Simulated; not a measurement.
This input for SnAu was spoiled on purpose:

```yaml
crystal:
  lattice:
    - [4.359634998699, 2.886755675091e-11, 0.0]
    - [-2.179817499374, 3.775554660087, 0.0]
    - [0.0, 0.0, 5.5901389356]
  atoms:
    - { symbol: Sn, position: [0.3333333333333, 0.6666666666667, 0.25] }
    - { symbol: Sn, position: [0.6666666666667, 0.3333333333333, 0.75] }
    - { symbol: Au, position: [0.0, 0.0, 0.0] }
    - { symbol: Au, position: [0.0, 0.0, 0.5] }
basis:
  ecutwfc: 500
  ecutrho_ratio: 4
kpoints:
  mp_grid: { grid: [10, 10, 6] }
hamiltonian:
  xc: r2scan
scf:
  occupations: { method: gaussian, width: 0.05 }
  max_iter: 60
output:
  forces: true
  stress: true
total_charge: 6
```

Launched as:
```sh
dft run input.yaml --threads 4 --pin off --max-ram 7168MiB --backend cpu --events-out ev --progress --plain --runs-dir out
```

Question: What is wrong with it?

Answer: A charge that the system can't hold. Against the sound input: total_charge: 6 (the cap on iterations is only a precaution).

What the program printed:

SCF trace (energy estimate counted from the last row):
| iteration | ΔE (eV) | density residual (eV) |
| --- | --- | --- |
| 1 | -47.788 | 1.26e2 |
| 2 | -0.375 | 6.36e0 |
| 3 | 0.055 | 1.77e-1 |
| 4 | 1.2e-03 | 4.97e-2 |
| 5 | 4.9e-04 | 2.25e-3 |
| 6 | 1.7e-05 | 5.46e-5 |
| 7 | -1.0e-06 | 3.72e-6 |
| 8 | 0.000 | 5.46e-7 |
| 9 | 0.000 | 6.79e-9 |

```
SCF 1 converged in 9 iterations: F = -38478.721616 eV  dr2 = 6.79e-9
SCF converged after 9 iterations
Free energy (F): -38478.721616 eV
E sigma→0 (E₀):  -38478.720937 eV
Entropy (-TS):   -0.001359 eV (-0.340 meV/atom)
Fermi energy:    10.254295 eV
--- Forces (eV/Å), atoms counted from 1 ---
  atom   1  Sn     0.00000000     0.00000000     0.00000000
  atom   2  Sn     0.00000000     0.00000000     0.00000000
  atom   3  Au     0.00000000     0.00000000     0.00000000
  atom   4  Au     0.00000000     0.00000000     0.00000000
--- Stress (GPa, compression-positive) ---
        7.734463       0.000000       0.000000
        0.000000       7.734463       0.000000
        0.000000       0.000000       7.367225
  P = ⅓ Tr σ = 7.6121 GPa (76.121 kbar)
```

The run converged all the same; its pressure of 8 GPa shows the fault against the sound run's. The net charge is balanced by a uniform background. It ran for 2.4 s on 4 threads of AMD EPYC 9R45 96-Core Processor (Zen 5), with other jobs on the host, peak memory 0.75 GiB. The run before the change (r²SCAN, 500 eV, 10×10×6 mesh) gave:

| run | P (GPa) | gap on the mesh (eV) | cell moment (μB) | largest force component (eV/Å) |
| --- | --- | --- | --- | --- |
| sound | 0.0 | metal | – | 0.000 |
| spoiled | 7.6 | metal | – | 0.000 |

The chain of runs began from a cell as deposited in COD, expanded in volume. Of that entry: the entry's cell lengths or inner coordinates differ somewhat from later room-temperature determinations.
